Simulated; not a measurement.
# TlF: a single-point run

Wanted: a converged single-point run for TlF, and a check of what comes out. The structure is shown as the input types it.

Computed with an electronic-structure code (density functional or hybrid calculation with the settings of its input, plane waves (as first typed), unless a step's input says otherwise).

## (1) The structure to begin with

It takes space group Fm-3m (No. 225, cubic). The conventional cell has a = 5.513 Å, b = 5.513 Å, c = 5.513 Å, α = 90.00°, β = 90.00°, γ = 90.00°. Around Tl (site symmetry m-3m) lie 6 F at 2.76 Å. F (site symmetry m-3m) has 6 Tl at 2.76 Å as nearest neighbours.

As a file:

```cif
data_structure
_symmetry_space_group_name_H-M 'Fm-3m'
_symmetry_Int_Tables_number 225
_cell_length_a 5.5126
_cell_length_b 5.5126
_cell_length_c 5.5126
_cell_angle_alpha 90.000
_cell_angle_beta 90.000
_cell_angle_gamma 90.000
_cell_volume 167.52
loop_
_atom_site_label
_atom_site_type_symbol
_atom_site_symmetry_multiplicity
_atom_site_Wyckoff_symbol
_atom_site_fract_x
_atom_site_fract_y
_atom_site_fract_z
_atom_site_occupancy
Tl1 Tl 4 a 0.00000 0.00000 0.00000 1
F1 F 4 b 0.00000 0.50000 0.00000 1
```

## (2) Input and run

input.yaml reads:

```yaml
crystal:
  lattice:
    - [-1.9487157956, 1.9487157956, 2.7570823223]
    - [1.9487157956, -1.9487157956, 2.7570823223]
    - [1.9487157956, 1.9487157956, -2.7570823223]
  atoms:
    - { symbol: Tl, position: [0.0, 0.0, 0.0] }
    - { symbol: F, position: [0.5, 0.5, 0.0] }
kpoints:
  mp_grid: { grid: [6, 6, 6] }
hamiltonian:
  xc: pbesol
scf:
  occupations: { method: fixed }
  n_extra_bands: 4
  mixing: { beta: 0.005 }
  max_iter: 54
output:
  forces: true
  stress: true
  eigenvalues: true
```

The run is started by

```sh
$ dft run input.yaml --threads 4 --pin off --max-ram 3686MiB --backend cpu --events-out ev --progress --plain --runs-dir out
```

What happens when this is run?

The program finished normally. That alone doesn't make the input a sound one.

In the input, scf.mixing.beta is 0.005. What could go wrong: mixing too weak. Here it converged all the same; such a setting changes the road, not the converged state.

To check: delete scf.mixing.beta (the default then holds).

Of two timed runs behind this (inputs of 2 atoms), the shorter needed 0.41 s of wall time and the longer 0.47 s, on 4 threads of Intel Xeon 6975P-C (Granite Rapids). Among them: PBEsol single point, 0.41 s. The hosts were shared, so the times are rough. The program was a development build.
